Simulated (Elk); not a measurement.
**BaTe under changes of volume**

One of the cells (40.445 Å³/atom); the others are scaled copies at fixed shape and fractional positions:

```xyz
2
Lattice="0.0000 3.4326 3.4326 3.4326 0.0000 3.4326 3.4326 3.4326 0.0000" Properties=species:S:1:pos:R:3 pbc="T T T"
Ba    0.0000    0.0000    0.0000
Te    3.4326    3.4326    3.4326
```

| Item | Value |
| --- | --- |
| Program | Elk 11.2.3 (patched build) |
| Functional | PBE |
| Potentials or basis | APW+lo converged |
| rgkmax | 10 |
| k mesh | 7 × 7 × 7 |
| Occupations | fermi-dirac, width 0.05 eV |
| Spin | no spin polarisation |

```tsv
volume (Å³/atom)	energy over the lowest point (meV/atom)	gap on the mesh (eV)
37.273	117.39	1.32
38.066	86.01	1.38
38.859	59.97	1.43
40.445	22.01	1.53
41.238	?	?
42.031	0.00	1.61
```

Q: What does the run at 41.238 Å³/atom give?

A: Energy over the lowest point 9.24 meV/atom; gap on the mesh 1.57 eV.

Worked out: A Birch-Murnaghan fit of order 3 (a polynomial in V^(-2/3)) to the other rows has no minimum within the range. It gives 9.20 meV/atom at 41.238 Å³/atom, against the run's 9.24. A straight line through the other rows of the gap, of slope 2.41 eV per unit of ln V, gives 1.57 eV, against the run's 1.57.

Energies are extrapolated to zero smearing.

Caveats: spin-orbit coupling is left out, which moves the levels of the heavy elements; an odd mesh through Γ misses points on the zone boundary, where band edges often lie; some core charge leaks from the spheres.

Cost: 6 timed runs behind this (PBE equation of state; inputs of 2 atoms) took 26 to 29 s of wall time each (median 28 s), on 4 threads of Arm Neoverse V1. Launch command: `OMP_NUM_THREADS=4 elk`. The hosts were shared with other jobs, which can slow a run.
